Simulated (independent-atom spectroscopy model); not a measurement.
Photoelectron survey of In₂S₃

Material: In₂S₃, density 4.956 g/cm³ (from a cell in the Crystallography Open Database). Simulated without chemical shifts from Dirac-Slater cross sections, dipole angular factors and TPP-2M paths; analyser transmission is flat. The TPP-2M gap parameter is set to 0, which shortens the paths if the solid is an insulator. Listed are full shells bound by more than 14 eV, with kinetic energy above 150 eV and area above 1 % of the strongest (a doublet is listed only if both partners pass the cuts on binding and kinetic energy, and then whole if its stronger partner passes 1 %); Auger lines and the 2s levels of N, O and F are left out, and shallow levels are bands in real solids.

Input settings:

```yaml
task: "xps"
elements: ["In", "S"]
counts: [2, 3]
density: 4.956   # g/cm^3
photon_energy: 1486.7   # eV
source_analyser_angle: 45   # deg
valence_electrons: 24
tpp_gap_parameter: 0.0   # eV
```

Conditions: photon energy 1486.7 eV, 45° between source and analyser.

```csv
binding energy (eV),assignment,relative intensity
16.9,In 4d5/2,13.1
17.7,In 4d3/2,9.1
73.5,In 4p,21.9
122.9,In 4s,6.2
162.5,S 2p3/2,15.3
163.6,S 2p1/2,7.8
230.9,S 2s,16.9
443.9,In 3d5/2,100.0
451.4,In 3d3/2,68.6
665.3,In 3p3/2,54.6
703.2,In 3p1/2,26.0
827.2,In 3s,15.6
```
